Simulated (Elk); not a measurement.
# GaSe (R3m) in Elk: runs at scaled volumes

Single points of GaSe at other volumes, in PBEsol.

Everything below comes from runs of Elk 11.2.3 (patched build). Logs are shortened: lines on timing, memory, paths and dates and some standing lists are left out, and cuts for length are marked.

### 1 The undisturbed crystal

It takes space group R3m (No. 160, trigonal). Conventional cell: a = 3.774 Å, b = 3.774 Å, c = 26.114 Å, α = 90.00°, β = 90.00°, γ = 120.00°. Around Se (site symmetry 3m) lie 3 Ga at 2.47 Å. Se (site symmetry 3m) is surrounded by 3 Ga at 2.47 Å. Around Ga (site symmetry 3m) lie 1 Ga at 2.44 Å and 3 Se at 2.47 Å. Ga (site symmetry 3m) is surrounded by 1 Ga at 2.44 Å and 3 Se at 2.47 Å.

Measurements of this composition are mostly on another form, of space group No. 187.

### 2 Equation of state, PBEsol, 25.23 Å³/atom (volume scaled by 0.94)

The input, elk.in:

```
tasks
  0

xctype
  22

rgkmax
  10.0

gmaxvr
  20.0

lmaxapw
  10

lmaxo
  10

nrmtscf
  1.5

nxlo
  2

lorbcnd
  .true.

nempty
  8

epspot
  1e-06

epsengy
  1e-05

maxscl
  120

stype
  3

swidth
  0.001837466

tforce
  .true.

sppath
  './'

avec
  3.49328612724 2.01684968591 16.11369817523
  -3.49328612724 2.01684968591 16.11369817523
  0.00000000000 -4.03369937182 16.11369817523

atoms
  2
  'Se.in'
  2
  0.5759746700 0.5759746700 0.5759746700   0.000 0.000 0.000
  0.7576723700 0.7576723700 0.7576723700   0.000 0.000 0.000
  'Ga.in'
  2
  0.9535395200 0.9535395200 0.9535395200   0.000 0.000 0.000
  0.0468134400 0.0468134400 0.0468134400   0.000 0.000 0.000

ngridk
  8 8 8
```

The input, Se.in:

```
 'Se'                                       : spsymb
 'selenium'                                 : spname
  -34.0000                                  : spzn
   143935.2749                              : spmass
  0.342997E-06    2.1500    37.1314    500    : rminsp, rmt, rmaxsp, nrmt
  12                                        : nstsp
   1   0   1   2.00000  T                   : nsp, lsp, ksp, occsp, spcore
   2   0   1   2.00000  T
   2   1   1   2.00000  T
   2   1   2   4.00000  T
   3   0   1   2.00000  T
   3   1   1   2.00000  T
   3   1   2   4.00000  T
   3   2   2   4.00000  F
   3   2   3   6.00000  F
   4   0   1   2.00000  F
   4   1   1   2.00000  F
   4   1   2   2.00000  F
   1                                        : apword
    0.1500   0  F                           : apwe0, apwdm, apwve
   0                                        : nlx
   5                                        : nlorb
   0   2                                    : lorbl, lorbord
    0.1500   0  F                           : lorbe0, lorbdm, lorbve
    0.1500   1  F
   1   2                                    : lorbl, lorbord
    0.1500   0  F                           : lorbe0, lorbdm, lorbve
    0.1500   1  F
   2   2                                    : lorbl, lorbord
    0.1500   0  F                           : lorbe0, lorbdm, lorbve
    0.1500   1  F
   2   2                                    : lorbl, lorbord
    0.1500   0  F                           : lorbe0, lorbdm, lorbve
   -1.9444   0  T
   0   2                                    : lorbl, lorbord
    0.1500   0  F                           : lorbe0, lorbdm, lorbve
   -0.6402   0  T
```

The input, Ga.in:

```
 'Ga'                                       : spsymb
 'gallium'                                  : spname
  -31.0000                                  : spzn
   127097.2539                              : spmass
  0.359211E-06    2.1500    55.5610    500    : rminsp, rmt, rmaxsp, nrmt
  11                                        : nstsp
   1   0   1   2.00000  T                   : nsp, lsp, ksp, occsp, spcore
   2   0   1   2.00000  T
   2   1   1   2.00000  T
   2   1   2   4.00000  T
   3   0   1   2.00000  T
   3   1   1   2.00000  T
   3   1   2   4.00000  T
   3   2   2   4.00000  F
   3   2   3   6.00000  F
   4   0   1   2.00000  F
   4   1   1   1.00000  F
   1                                        : apword
    0.1500   0  F                           : apwe0, apwdm, apwve
   0                                        : nlx
   4                                        : nlorb
   0   2                                    : lorbl, lorbord
    0.1500   0  F                           : lorbe0, lorbdm, lorbve
    0.1500   1  F
   1   2                                    : lorbl, lorbord
    0.1500   0  F                           : lorbe0, lorbdm, lorbve
    0.1500   1  F
   2   2                                    : lorbl, lorbord
    0.1500   0  F                           : lorbe0, lorbdm, lorbve
    0.1500   1  F
   2   2                                    : lorbl, lorbord
    0.1500   0  F                           : lorbe0, lorbdm, lorbve
   -0.7036   0  T
```

Potentials or basis: APW+lo converged.

The run is started by

```
> OMP_NUM_THREADS=8 elk
```

INFO.OUT:

```text
┌─────────────────────────┐
│ Elk code version 11.2.3 │
└─────────────────────────┘

All units are atomic (Hartree, Bohr, etc.)

┌─────────────────────────────────────────────────┐
│ Ground-state run starting from atomic densities │
└─────────────────────────────────────────────────┘

Lattice vectors :
   3.493286127       2.016849686       16.11369818
  -3.493286127       2.016849686       16.11369818
   0.000000000      -4.033699372       16.11369818

Reciprocal lattice vectors :
  0.8993230268      0.5192243916      0.1299760663
 -0.8993230268      0.5192243916      0.1299760663
 -0.2068808675E-16  -1.038448783      0.1299760663

Unit cell volume      :    681.1678880
Brillouin zone volume :   0.3641542971

Muffin-tin inner radius fraction :   0.1000000000E-01

Nuclei treated as point charges

Species : 1 (Se)
 parameters loaded from : Se.in
 name : selenium
 nuclear charge    :   -34.00000000
 electronic charge :    34.00000000
 atomic mass :    143935.2749
 muffin-tin radius :    2.150000000
 number of radial points in muffin-tin :    749
 inner part over the whole radius :   0.9900560885E-02
 number on inner part of muffin-tin    :    534
 approximate nuclear radius :   0.7785908700E-04
 number of mesh points to nuclear radius :    273
 atomic positions (lattice), magnetic fields (Cartesian) :
  1 :   0.00000000  0.00000000  0.00000000    0.00000000  0.00000000  0.00000000
  2 :   0.18169770  0.18169770  0.18169770    0.00000000  0.00000000  0.00000000

Species : 2 (Ga)
 parameters loaded from : Ga.in
 name : gallium
 nuclear charge    :   -31.00000000
 electronic charge :    31.00000000
 atomic mass :    127097.2539
 muffin-tin radius :    2.150000000
 number of radial points in muffin-tin :    749
 inner part over the whole radius :   0.9820414370E-02
 number on inner part of muffin-tin    :    533
 approximate nuclear radius :   0.7562051033E-04
 number of mesh points to nuclear radius :    270
 atomic positions (lattice), magnetic fields (Cartesian) :
  1 :   0.37756485  0.37756485  0.37756485    0.00000000  0.00000000  0.00000000
  2 :   0.47083877  0.47083877  0.47083877    0.00000000  0.00000000  0.00000000

Total number of atoms per unit cell :    4
Total muffin-tin volume :    166.5190714
 ratio of muffin-tin to unit cell volume :   0.2444611297

Spin treatment :
 spin-unpolarised

Number of Bravais lattice symmetries :   12
Number of crystal symmetries         :    6
Crystal has no inversion symmetry
Complex Hermitian eigensolver will be used

k-point grid :      8     8     8
k-point offset :    0.000000000       0.000000000       0.000000000
k-point set is reduced with full crystal symmetry group
[... 130 lines left out ...]
 interstitial                :    7.982364626
 muffin-tins (core leakage)
  species : 1 (Se)
   atom 1                    :    31.85796668     (  0.3054289666E-03)
   atom 2                    :    31.85801704     (  0.3054379889E-03)
  species : 2 (Ga)
   atom 1                    :    29.15064340     (  0.2928483968E-02)
   atom 2                    :    29.15100825     (  0.2928639318E-02)
 total in muffin-tins        :    122.0176354
 total calculated charge     :    129.9935321
 total charge                :    130.0000000
 error                       :   0.6467914918E-02

RMS change in Kohn-Sham potential (target) :   0.9008018959E-01 (  0.1000000000E-05)
Absolute change in total energy (target)   :   0.2444578969     (  0.1000000000E-04)

[... 12 loops left out; their totals and residuals stand in TOTENERGY.OUT and RMSDVS.OUT ...]

┌──────────────────┐
│ Loop number : 15 │
└──────────────────┘

Energies :
 Fermi                       :     0.17102517111302
 sum of occupied eigenvalues :     -5047.8803372706
 electron kinetic            :      8934.8644419885
 core electron kinetic       :      8248.6888218658
 Coulomb                     :     -17356.244392053
 Coulomb potential           :     -13561.376240289
 nuclear-nuclear             :     -934.02233408237
 electron-nuclear            :     -19300.879138786
 Madelung                    :     -10575.556271908
 xc potential                :     -421.36853896979
 exchange                    :     -313.95131221977
 correlation                 :     -7.2493956479455
 electron entropic           :    -0.18616895648597E-09
 total energy                :     -8742.5806579324
[... 10 lines left out ...]
 core                        :    72.00000000
 valence                     :    58.00000000
 interstitial                :    8.042662309
 muffin-tins (core leakage)
  species : 1 (Se)
   atom 1                    :    31.78434656     (  0.3024887660E-03)
   atom 2                    :    31.78467380     (  0.3024976920E-03)
  species : 2 (Ga)
   atom 1                    :    29.19396709     (  0.2813328689E-02)
   atom 2                    :    29.19435024     (  0.2813456918E-02)
 total in muffin-tins        :    121.9573377
 total calculated charge     :    129.9937683
 total charge                :    130.0000000
 error                       :   0.6231651605E-02

RMS change in Kohn-Sham potential (target) :   0.8377409216E-07 (  0.1000000000E-05)
Absolute change in total energy (target)   :   0.8485005310E-05 (  0.1000000000E-04)

Convergence targets achieved

┌──────────────────┐
│ Loop number : 16 │
└──────────────────┘

Energies :
 Fermi                       :     0.17102517336089
 sum of occupied eigenvalues :     -5047.8803385494
 electron kinetic            :      8934.8644395077
 core electron kinetic       :      8248.6888202153
 Coulomb                     :     -17356.244391911
 Coulomb potential           :     -13561.376241348
 nuclear-nuclear             :     -934.02233408237
 electron-nuclear            :     -19300.879137493
 Madelung                    :     -10575.556271237
 xc potential                :     -421.36853670932
 exchange                    :     -313.95131222107
 correlation                 :     -7.2493956487232
 electron entropic           :    -0.18616985673645E-09
 total energy                :     -8742.5806602728
[... 10 lines left out ...]
 core                        :    72.00000000
 valence                     :    58.00000000
 interstitial                :    8.042662327
 muffin-tins (core leakage)
  species : 1 (Se)
   atom 1                    :    31.78434661     (  0.3024887591E-03)
   atom 2                    :    31.78467378     (  0.3024976859E-03)
  species : 2 (Ga)
   atom 1                    :    29.19396707     (  0.2813328652E-02)
   atom 2                    :    29.19435021     (  0.2813456906E-02)
 total in muffin-tins        :    121.9573377
 total calculated charge     :    129.9937683
 total charge                :    130.0000000
 error                       :   0.6231651543E-02

┌──────────────────────────────┐
│ Self-consistent loop stopped │
└──────────────────────────────┘

Warning : core states of species 1 leak from the muffin-tin :   0.3024976859E-03

Warning : core states of species 2 leak from the muffin-tin :   0.2813456906E-02

Wrote STATE.OUT

Warning : forces can be off the total's slope at a low rgkmax or by a GGA

Forces :
 species :    1 (Se)
  atom :    1
   Hellmann-Feynman          :     0.00000000    0.00000000   -0.55036827
   IBS                       :    -0.00000000   -0.00000000    0.53910511
   total force               :     0.00000000    0.00000000   -0.01126317
   total magnitude           :     0.01126317
  atom :    2
   Hellmann-Feynman          :    -0.00000000   -0.00000000    0.55487074
   IBS                       :     0.00000000    0.00000000   -0.54345234
   total force               :    -0.00000000   -0.00000000    0.01141840
   total magnitude           :     0.01141840
 species :    2 (Ga)
  atom :    1
   Hellmann-Feynman          :    -0.00000000   -0.00000000    0.33228656
   IBS                       :     0.00000000    0.00000000   -0.32844150
   total force               :    -0.00000000   -0.00000000    0.00384505
   total magnitude           :     0.00384505
  atom :    2
   Hellmann-Feynman          :     0.00000000    0.00000000   -0.33551861
   IBS                       :    -0.00000000   -0.00000000    0.33151832
   total force               :     0.00000000    0.00000000   -0.00400029
   total magnitude           :     0.00400029
```

Run time: 21 min. Hardware: 8 threads of Arm Neoverse V2, shared host; peak memory 2 GiB.

Results:

| Quantity | Value |
| --- | --- |
| Free energy | -237897.7391 eV |
| Largest force | 0.587 eV/Å |
| Band gap on the k mesh | 1.53 eV, direct |

Caveat: forces at this basis size can be off by some per cent; some core charge leaks from the spheres.

### 3 Equation of state, PBEsol, 25.77 Å³/atom (volume scaled by 0.96)

elk.in, as its differences from that of step 2:

```diff
@@ -52,5 +52,5 @@
 avec
-  3.49328612724 2.01684968591 16.11369817523
-  -3.49328612724 2.01684968591 16.11369817523
-  0.00000000000 -4.03369937182 16.11369817523
+  3.51788754437 2.03105332062 16.22717866185
+  -3.51788754437 2.03105332062 16.22717866185
+  0.00000000000 -4.06210664143 16.22717866185
```

Se.in is that of step 2.

Ga.in is that of step 2.

Potentials or basis: APW+lo converged.

The run is started by

```
> OMP_NUM_THREADS=8 elk
```

Run time: 22 min. Hardware: 8 threads of Arm Neoverse V2, shared host; peak memory 2.2 GiB.

The run converged. Its results:

- Free energy: -237897.7719 eV
- Largest force: 0.400 eV/Å
- Band gap on the k mesh: 1.44 eV, direct

Caveat: forces at this basis size can be off by some per cent; some core charge leaks from the spheres.
